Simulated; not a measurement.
Molecular dynamics on a 1×1×1 supercell (5 atoms) of CsGeBr3 (R3m), relaxed with r2SCAN. Forces come from PBE: a Langevin thermostat at fixed volume, 100 K, steps of 2 fs. Computed, non-magnetic; the trajectory is short and the cell small, so nothing here is a converged average.

```yaml
crystal:
  lattice:
    - [3.9788868254, 2.2972113797, 3.3919451772]
    - [-3.9788868254, 2.2972113797, 3.3919451772]
    - [0.0, -4.5944227595, 3.3919451772]
  atoms:
    - { symbol: Cs, position: [0.0011018915, 0.0011018915, 0.0011018915] }
    - { symbol: Ge, position: [0.4748105637, 0.4748105637, 0.4748105637] }
    - { symbol: Br, position: [0.0318347507, 0.505126397, 0.505126397] }
    - { symbol: Br, position: [0.505126397, 0.505126397, 0.0318347507] }
    - { symbol: Br, position: [0.505126397, 0.0318347507, 0.505126397] }
kpoints:
  mp_grid: { grid: [2, 2, 2] }
hamiltonian:
  xc: pbe
scf:
  occupations: { method: fermi_dirac, width: 0.02 }
md:
  ensemble: nvt_langevin
  temperature: 100
  timestep: 2.0
  n_steps: 40
  initial_velocities: maxwell_boltzmann
  seed: 2079
```

Run as `dft run input.yaml --threads 4 --pin off --max-ram 4608MiB --backend cpu --events-out ev --progress --plain --runs-dir out`. It took 18 s on 4 threads of Arm Neoverse V2, on a shared host; peak host memory 0.51 GiB.

```tsv
step	t (fs)	T (K)	free energy F from step 0 (meV/atom)	kinetic energy (meV/atom)	largest force (eV/Å)
0	0	80	0.0	10.3	0.30
1	2	88	0.1	11.3	0.31
2	4	91	0.2	11.7	0.32
3	6	98	0.4	12.6	0.33
4	8	101	0.5	13.1	0.34
5	10	102	0.6	13.1	0.34
6	12	93	0.7	12.0	0.35
7	14	98	0.8	12.7	0.35
8	16	104	0.9	13.5	0.35
9	18	99	0.9	12.8	0.34
10	20	96	1.0	12.4	0.34
11	22	93	1.0	12.0	0.33
12	24	89	1.0	11.4	0.33
13	26	77	1.0	9.9	0.32
14	28	95	1.0	12.2	0.31
15	30	84	0.9	10.8	0.29
16	32	84	0.9	10.9	0.28
17	34	103	0.9	13.3	0.28
18	36	107	1.0	13.9	0.27
19	38	94	1.0	12.1	0.27
20	40	115	1.2	14.9	0.28
21	42	115	1.4	14.9	0.29
22	44	115	1.6	14.9	0.31
23	46	103	1.9	13.3	0.34
24	48	106	2.2	13.7	0.36
25	50	125	2.3	16.1	0.37
26	52	96	2.5	12.4	0.39
27	54	94	2.6	12.2	0.40
28	56	79	2.5	10.2	0.40
29	58	74	2.4	9.6	0.40
30	60	73	2.2	9.4	0.39
31	62	83	2.1	10.8	0.39
32	64	73	1.9	9.5	0.38
33	66	72	1.8	9.3	0.38
34	68	60	1.7	7.8	0.38
35	70	62	1.6	8.0	0.38
36	72	69	1.5	8.9	0.38
37	74	76	1.3	9.8	0.38
38	76	74	1.2	9.5	0.38
39	78	87	1.0	11.3	0.38
40	80	89	0.8	11.5	0.38
```

The temperature starts at 80 K, is lowest at step 34 (60 K, 68 fs) and ends at 89 K. The first value is 4/5 of the setting, since velocities are drawn without the motion of the centre of mass and T is counted over all atoms. By the last step the atoms have moved 0.10 Å in the root mean square, the drift of the whole cell taken out, 0.13 Å at most.

Positions (Å) and forces (eV/Å) at step 40:
```
Cs  -0.066  -0.069   0.060     0.051   0.046  -0.016
Ge  -0.008   0.059   4.785    -0.164   0.262   0.215
Br  -1.811  -1.094   3.528    -0.129  -0.108  -0.115
Br   0.110   2.236   3.490    -0.005  -0.019   0.005
Br   1.880  -1.011   3.633     0.247  -0.181  -0.089
```
